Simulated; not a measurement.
WO3 with Ta replacing W: gradients before and after relaxing the atoms

Start: a supercell of WO3 (space group P4/ncc) built from a Materials Project structure (computed, not necessarily an observed phase), with all atoms left at the host's positions.

Space group I4 (No. 79); a = 7.4056, c = 15.7983 Å.

```
site  Wyckoff  site symmetry       x       y       z
  Ta       2a            4..  0.5000  0.5000  0.8583
  W2       2a            4..  0.0000  0.0000  0.8583
  W3       2a            4..  0.0000  0.0000  0.6083
  W4       2a            4..  0.5000  0.5000  0.6083
  W5       4b            2..  0.0000  0.5000  0.8917
  W7       4b            2..  0.5000  0.0000  0.6417
  O9       8c              1  0.2500  0.0470  0.6250
 O10       8c              1  0.2500  0.0470  0.1250
 O11       8c              1  0.2500  0.5470  0.3750
 O12       8c              1  0.2500  0.5470  0.8750
 O25       2a            4..  0.0000  0.0000  0.7471
 O26       2a            4..  0.5000  0.5000  0.7471
 O27       4b            2..  0.5000  0.0000  0.5029
 O29       2a            4..  0.5000  0.5000  0.9971
 O30       2a            4..  0.0000  0.0000  0.9971
 O31       4b            2..  0.0000  0.5000  0.7529
```

One atom of each set is listed; the run and its k-mesh use a cell of 32 atoms with edges of 9.48, 9.48, 7.41 Å.

Computed with an electronic-structure code: DFT, PBE, plane waves and PAW, scalar-relativistic, 420 eV cutoff, Γ-centred 3×3×3 k-points, Fermi–Dirac smearing 0.01 eV, cell charge -1.

The largest force at the start is 3.8 eV/Å. Relaxing the ions at fixed cell moves them by 0.106 Å at most (atom 26, O) and 0.046 Å rms.

```
site  moved (Å)                         first shell before                          first shell after  V_zz before (10²¹ V/m²)  η before
  Ta      0.036                         6 O at 1.76–2.19 Å                         6 O at 1.83–2.25 Å                     21.2      0.00
  W2      0.033                         6 O at 1.76–2.19 Å                         6 O at 1.77–2.18 Å                     21.4      0.00
  W3      0.022                         6 O at 1.76–2.19 Å                         6 O at 1.75–2.19 Å                    15.83      0.00
  W4      0.044                         6 O at 1.76–2.19 Å                         6 O at 1.78–2.04 Å                     7.94      0.00
  W5      0.012                         6 O at 1.76–2.19 Å                         6 O at 1.77–2.22 Å                     24.6      0.64
  W7      0.015                         6 O at 1.76–2.19 Å                         6 O at 1.76–2.16 Å                    16.02      0.09
 O12      0.073  1 W at 1.90 Å, 1 Ta at 1.90 Å, angle 159°  1 W at 1.87 Å, 1 Ta at 1.96 Å, angle 156°                     3.07      0.70
 O26      0.106  1 Ta at 1.76 Å, 1 W at 2.19 Å, angle 180°  1 Ta at 1.83 Å, 1 W at 2.04 Å, angle 180°                     1.98      0.00
 O30      0.020             2 W at 1.76–2.19 Å, angle 180°             2 W at 1.78–2.18 Å, angle 180°                     1.18      0.00
 O31      0.015             2 W at 1.76–2.19 Å, angle 180°             2 W at 1.76–2.22 Å, angle 180°                     1.43      0.20
```

Task: What are V_zz and η after the relaxation?

Result: 

```json
{"site": "Ta", "V_zz after": "17.36", "η after": "0.00", "change of V_zz": "-3.86"}
{"site": "W2", "V_zz after": "19.15", "η after": "0.00", "change of V_zz": "-2.21"}
{"site": "W3", "V_zz after": "15.94", "η after": "0.00", "change of V_zz": "+0.11"}
{"site": "W4", "V_zz after": "-7.17", "η after": "0.00", "change of V_zz": "-15.11"}
{"site": "W5", "V_zz after": "-28.5", "η after": "0.95", "change of V_zz": "–"}
{"site": "W7", "V_zz after": "12.64", "η after": "0.51", "change of V_zz": "-3.38"}
{"site": "O12", "V_zz after": "3.24", "η after": "0.66", "change of V_zz": "+0.17"}
{"site": "O26", "V_zz after": "2.41", "η after": "0.00", "change of V_zz": "+0.43"}
{"site": "O30", "V_zz after": "1.08", "η after": "0.00", "change of V_zz": "-0.10"}
{"site": "O31", "V_zz after": "1.37", "η after": "0.36", "change of V_zz": "-0.06"}
```

The largest change of V_zz along a kept axis is on W4, from 7.94 to -7.17. In per cent, |V_zz| changes by -18 on Ta, -21 to +1 on W, -8 to +22 on O (all sites that start above 0.5, bar those whose gradient vanishes or changes sign or whose main axis turns by over 40°). Where |V_zz| stays above 0.1 and the axes keep their order, η moves most on W7, from 0.09 to 0.51. V_zz changes sign on W4 (same axis). On W5 the largest principal value lies along another axis in the second run, so the two V_zz can't be compared directly. The table leaves out 6 of the 16 sites, with |V_zz| up to 4.74; their tensors move by 0.66 at most along any direction. The statements above cover all sites. The host's own positions weren't relaxed first, so part of the change far from the defect can be the host's relaxation.

The defect repeats with the cell of 32 atoms, so it feels its images: sites between two images don't show the values beside a lone defect, and zeros or small values of η there can come from the images' arrangement. O and W carry a gradient in the pure host already, so the values there aren't the defect's effect alone. A uniform background compensates the cell's charge. Without spin–orbit coupling the gradients at and beside Ta and W can be off by some per cent, at some sites by more. With these PAW files V_zz is typically within 2 to 3 % of all-electron values, but misses above 10 % occur on Ta.
Before: With a gap of 0.7 eV on this mesh, small gradients can still move by 0.1 × 10²¹ V/m² or more as the k-mesh gets denser. The cell keeps the host's lattice, where the PBE pressure is 6 GPa (in a charged cell this depends on the convention for the mean potential). The neighbours have not yet relaxed around the defect (largest force 3.8 eV/Å), so the values at and beside it are those of a strained start, not of the defect in a real crystal.
After: The relaxation keeps the site symmetry 4 of the start, so the impurity can move only along its axis; a start off the site could end lower. With a gap of 1.0 eV on this mesh, small gradients can still move by 0.1 × 10²¹ V/m² or more as the k-mesh gets denser.

Cost: of two timed runs behind this (inputs of 32 atoms), the shorter needed 80 s of wall time and the longer 4 min, on one thread of Arm Neoverse V2. Launch command: `dft run input.yaml --threads 1 --pin off --max-ram 3072MiB --backend cpu --events-out ev --progress --plain --runs-dir out`. The machines were shared, and the program was a development build.
